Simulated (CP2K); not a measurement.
Set up this calculation in CP2K 2026.2, as the native input.

* Task: band structure
* Functional: r2SCAN
* Potentials or basis: POTENTIAL_UZH Tb GTH-SCAN-q19, O GTH-SCAN-q6; DZVP-MOLOPT-SR-GTH, DZVP-MOLOPT-SCAN-GTH basis
* Density cutoff: 11565 eV
* k mesh: 9 × 9 × 9
* Occupations: fermi-dirac, width 0.1 eV
* Spin: collinear spin, ferromagnetic start
* Starting moments: [6.0, 0.0, 0.0] μB
* SCF solver: diagonalisation with k points
* Quickstep method: GPW
* EPS_DEFAULT: 1.0E-9
* EPS_SCF: 1.0E-6
* MAX_SCF: 150
* SCF_GUESS: ATOMIC
* k points reduced by the point group: yes
* Mesh centred on Gamma: yes
* CHOLESKY: OFF
* EPS_EIGVAL: 1.0E-7
* MIXING METHOD: PULAY_MIXING
* MIXING ALPHA: 0.4
* NBUFFER: 6
* NGRIDS: 5
* Basis sets: Tb DZVP-MOLOPT-SR-GTH-q19, O DZVP-MOLOPT-SCAN-GTH-q6
* Potentials: Tb GTH-SCAN-q19 of POTENTIAL_UZH, O GTH-SCAN-q6 of POTENTIAL_UZH
* MULTIPLICITY of the start: 8
* ADDED_MOS: [17, 24]
* Points a segment of the path (NPOINTS): 8
* Bands added on the path: 6
* REL_CUTOFF (Ry): 60 Ry
* MIXING BETA (1/bohr): 1.5 1/bohr
* CUTOFF of the grids: 850 Ry

TbO2:

```
Tb O
1.0
     3.69110    0.00000    0.00000
     1.84555    3.19658    0.00000
     1.84555    1.06553    3.01377
Tb O
1 2
Direct
  0.00000 0.00000 0.00000
  0.75000 0.75000 0.75000
  0.25000 0.25000 0.25000
```

One way to write it, as run:

tbo2_bands.inp

```
&GLOBAL
  PROJECT tbo2_bands
  RUN_TYPE ENERGY_FORCE
  PRINT_LEVEL LOW
&END GLOBAL
&FORCE_EVAL
  METHOD QS
  STRESS_TENSOR ANALYTICAL
  &DFT
    BASIS_SET_FILE_NAME BASIS_MOLOPT_UCL
    BASIS_SET_FILE_NAME BASIS_MOLOPT_UZH
    POTENTIAL_FILE_NAME POTENTIAL_UZH
    UKS T
    MULTIPLICITY 8
    &MGRID
      CUTOFF 850
      REL_CUTOFF 60
      NGRIDS 5
    &END MGRID
    &QS
      METHOD GPW
      EPS_DEFAULT 1.0E-9
    &END QS
    &KPOINTS
      SCHEME MONKHORST-PACK 9 9 9
      GAMMA_CENTERED T
      SYMMETRY T
      SYMMETRY_BACKEND SPGLIB
    &END KPOINTS
    &SCF
      SCF_GUESS ATOMIC
      EPS_SCF 1.0E-6
      MAX_SCF 150
      ADDED_MOS 17 24
      CHOLESKY OFF
      EPS_EIGVAL 1.0E-7
      &DIAGONALIZATION ON
        ALGORITHM STANDARD
      &END DIAGONALIZATION
      &MIXING ON
        METHOD PULAY_MIXING
        ALPHA 0.4
        BETA 1.5
        NBUFFER 6
      &END MIXING
      &SMEAR ON
        METHOD FERMI_DIRAC
        ELECTRONIC_TEMPERATURE [K] 1160.452
      &END SMEAR
    &END SCF
    &XC
      &XC_FUNCTIONAL
        &MGGA_X_R2SCAN
        &END MGGA_X_R2SCAN
        &MGGA_C_R2SCAN
        &END MGGA_C_R2SCAN
      &END XC_FUNCTIONAL
    &END XC
    &PRINT
      &KPOINTS ON
      &END KPOINTS
      &MULLIKEN ON
      &END MULLIKEN
      &MO ON
        ENERGIES T
        OCCUPATION_NUMBERS T
        &EACH
          QS_SCF 0
        &END EACH
        ADD_LAST NUMERIC
      &END MO
      &BAND_STRUCTURE
        FILE_NAME bands.bs
        ADDED_MOS 6
        &KPOINT_SET
          UNITS B_VECTOR
          NPOINTS 8
          SPECIAL_POINT GAMMA 0.00000000 0.00000000 0.00000000
          SPECIAL_POINT X 0.50000000 0.00000000 0.50000000
          SPECIAL_POINT W 0.50000000 0.25000000 0.75000000
          SPECIAL_POINT K 0.37500000 0.37500000 0.75000000
          SPECIAL_POINT GAMMA 0.00000000 0.00000000 0.00000000
          SPECIAL_POINT L 0.50000000 0.50000000 0.50000000
          SPECIAL_POINT U 0.62500000 0.25000000 0.62500000
          SPECIAL_POINT W 0.50000000 0.25000000 0.75000000
          SPECIAL_POINT L 0.50000000 0.50000000 0.50000000
          SPECIAL_POINT K 0.37500000 0.37500000 0.75000000
        &END KPOINT_SET
        &KPOINT_SET
          UNITS B_VECTOR
          NPOINTS 8
          SPECIAL_POINT U 0.62500000 0.25000000 0.62500000
          SPECIAL_POINT X 0.50000000 0.00000000 0.50000000
        &END KPOINT_SET
      &END BAND_STRUCTURE
    &END PRINT
  &END DFT
  &SUBSYS
    &CELL
      A 3.6910973978 0.0000000000 0.0000000000
      B 1.8455486989 3.1965841143 0.0000000000
      C 1.8455486989 1.0655280381 3.0137684052
      PERIODIC XYZ
    &END CELL
    &COORD
      SCALED
      Tb  0.0000000000 0.0000000000 0.0000000000
      O   0.7500000000 0.7500000000 0.7500000000
      O   0.2500000000 0.2500000000 0.2500000000
    &END COORD
    &KIND Tb
      BASIS_SET DZVP-MOLOPT-SR-GTH-q19
      POTENTIAL GTH-SCAN-q19
      MAGNETIZATION 6.0
    &END KIND
    &KIND O
      BASIS_SET DZVP-MOLOPT-SCAN-GTH-q6
      POTENTIAL GTH-SCAN-q6
    &END KIND
    &PRINT
      &ATOMIC_COORDINATES ON
      &END ATOMIC_COORDINATES
      &CELL ON
      &END CELL
      &SYMMETRY ON
      &END SYMMETRY
    &END PRINT
  &END SUBSYS
  &PRINT
    &FORCES ON
    &END FORCES
    &STRESS_TENSOR ON
    &END STRESS_TENSOR
  &END PRINT
&END FORCE_EVAL
```

Potentials or basis: POTENTIAL_UZH Tb GTH-SCAN-q19, O GTH-SCAN-q6; DZVP-MOLOPT-SR-GTH, DZVP-MOLOPT-SCAN-GTH basis.

The run is started by

```sh
$ OMP_NUM_THREADS=4 cp2k.psmp -i tbo2_bands.inp -o tbo2_bands.out
```

Results of the run:

* Pressure: -2.0 GPa
* Net moment: 7.00 μB per cell
* Absolute moment: 7.16 μB per cell
* Site moments: Tb +6.85; O +0.07 μB
* Mulliken charges: Tb +1.70; O -0.85 e

Caveat: the magnetic or orbital state may not be the lowest; Mulliken charges move with the basis; the basis of atomic orbitals isn't converged, which shifts pressures, moduli and gaps.

It took 32 min on 4 threads of Arm Neoverse V1 (shared host), peak memory 0.93 GiB.
